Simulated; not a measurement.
Theory: DFT PBE, scalar-relativistic, plane waves, PAW. Settings: cutoff 420 eV, Γ-centred meshes spaced at most about 0.3 Å⁻¹ (2π included), Gaussian smearing. No spin polarisation.

Each guess is relaxed in cell and atoms at zero pressure, on a coarse mesh first where it starts far from rest and then on a converged one. The steps can't lower the symmetry of the start, but it can rise. Energies are static (0 K, no zero-point motion).

Two unrelaxed guesses for Li2S:

A.

```xyz
9
Lattice="3.5829 -6.2057 0.0000 3.5829 6.2057 0.0000 0.0000 0.0000 7.8466" Properties=species:S:1:pos:R:3 pbc="T T T"
Li    4.2920   -1.2958    6.3893
Li    2.8737    1.2958    6.3893
Li    3.5829   -2.8508    3.9233
Li    3.5829    2.8508    3.9233
Li    2.8737   -1.2958    1.4574
Li    4.2920    1.2958    1.4574
S     1.7914    3.1029    5.2311
S     3.5829    0.0000    0.0000
S     1.7914   -3.1029    2.6155
```

B.

```xyz
12
Lattice="-6.1633 6.1633 3.6991 6.1633 -6.1633 3.6991 6.1633 6.1633 -3.6991" Properties=species:S:1:pos:R:3 pbc="T T T"
Li    3.0817    3.0817    1.8495
Li    3.0817    3.0817   -1.8495
Li    2.2250    0.0000    3.6991
Li    0.0000    2.2250    3.6991
Li    6.1633    3.9384    0.0000
Li    3.9384    6.1633    0.0000
Li    3.0817   -3.0817    1.8495
Li   -3.0817    3.0817    1.8495
S     2.2250    2.2250    3.6991
S     3.9384    3.9384    0.0000
S     2.2250   -2.2250    3.6991
S    -2.2250    2.2250    3.6991
```

Problem. Where do they end, and which end is lower?

Solution. B ends lower, by 4 meV/atom. A: C222 at 38.8 Å³/atom → C222 at 40.0 Å³/atom; B: I4/mmm at 46.8 Å³/atom → I4/mmm at 49.3 Å³/atom. Counting S atoms around Li (those within 1.25 times the shortest such distance or 1.15 times the sum of covalent radii), the end of A and the end of B both have Li 2. End of A. Conventional cell: a = 7.219 Å, b = 12.582 Å, c = 7.937 Å. Li on a site of symmetry 1 has 2 S at 2.26 Å; around Li on a site of symmetry 2 lie 2 S at 2.26 Å; S on a site of symmetry 2 is surrounded by 4 Li at 2.26 Å; 1 more site not described. End of B. Conventional cell: a = 12.609 Å, c = 7.443 Å. Around Li on a site of symmetry 2/m lie 2 S at 2.26 Å; Li on a site of symmetry m2m has 2 S at 2.26 Å; S is surrounded by 4 Li at 2.26 Å.

Ends held by symmetry can be saddle points. Neither end is the lowest form computed: that has the anti-fluorite type, space group Fm-3m (No. 225), is reached from a cell as deposited in COD and lies 0.33 eV/atom below the better end. Some types were kept out of the candidates beforehand, so the set may lack a known form.
